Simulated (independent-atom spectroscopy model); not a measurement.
**LiV₂O₅: electron backscattering and penetration**

Material: LiV₂O₅, density 3.127 g/cm³ (from a cell in the Crystallography Open Database). Monte Carlo simulation with 6000 electron tracks, free-atom Dirac elastic cross sections and the Joy-Luo stopping power; no straggling, secondaries or channelling.

Input settings:

```yaml
task: "sem"
elements: ["Li", "V", "O"]
counts: [1, 2, 5]
density: 3.127   # g/cm^3
beam_energy: [3, 20, 50]   # keV
tilt: 60   # deg
```

Beam tilt 60° from the normal.

| beam (keV) | backscatter coefficient | mean exit energy / beam energy | depth holding 99 % of tracks (nm) | median deposition depth (nm) | radius holding 90 % of exits (nm) |
| --- | --- | --- | --- | --- | --- |
| 3 | 0.40 | 0.70 | 100 | 27 | 74 |
| 20 | 0.40 | 0.73 | 2500 | 680 | 1800 |
| 50 | 0.40 | 0.73 | 12000 | 3400 | 9200 |

Run: 1.8 s of CPU time on 1 thread of Intel(R) Xeon(R) Processor @ 2.60GHz (shared host), peak memory 0.87 GiB.
